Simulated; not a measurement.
A run of the program:

The input input.yaml:

```yaml
crystal:
  lattice:
    - [2.8837, 0.0, 0.0]
    - [0.0, 4.1062, 0.0]
    - [-0.6445746915, 0.0, 4.6226773873]
  atoms:
    - { symbol: Ni, position: [0.060858, 0.760177, 0.173679], spin: 1.0 }
    - { symbol: Ni, position: [0.95831, 0.242889, 0.829928], spin: 1.0 }
    - { symbol: Ti, position: [0.576289, 0.244952, 0.276015], spin: 1.0 }
    - { symbol: Ti, position: [0.403865, 0.744535, 0.709617], spin: 1.0 }
hamiltonian:
  xc: pbesol
  pseudopotentials: { kind: paw }
magnetization:
  spin_polarized: true
kpoints:
  mp_grid: { grid: [9, 7, 6] }
scf:
  occupations: { method: fermi_dirac, width: 0.05 }
output:
  forces: true
  stress: true
  eigenvalues: true
  write_density: true
  write_potential: true
  elf: true
  volumetric_format: npy
```

Potentials or basis: built-in PAW.

The run is started by

```sh
$ dft run input.yaml --threads 2 --pin off --max-ram 5632MiB --backend cpu --events-out ev --progress --plain --runs-dir out
```

Hardware: 2 threads of Intel(R) Xeon(R) 6975P-C (Granite Rapids), on a shared host.

Question: How long does it take, and how much memory?

Answer: Wall time 32 s on 2 threads of Intel(R) Xeon(R) 6975P-C (Granite Rapids) (shared host), peak memory 0.92 GiB. Counts: scf iterations 14, plane waves 1059, k points 190, bands 39.
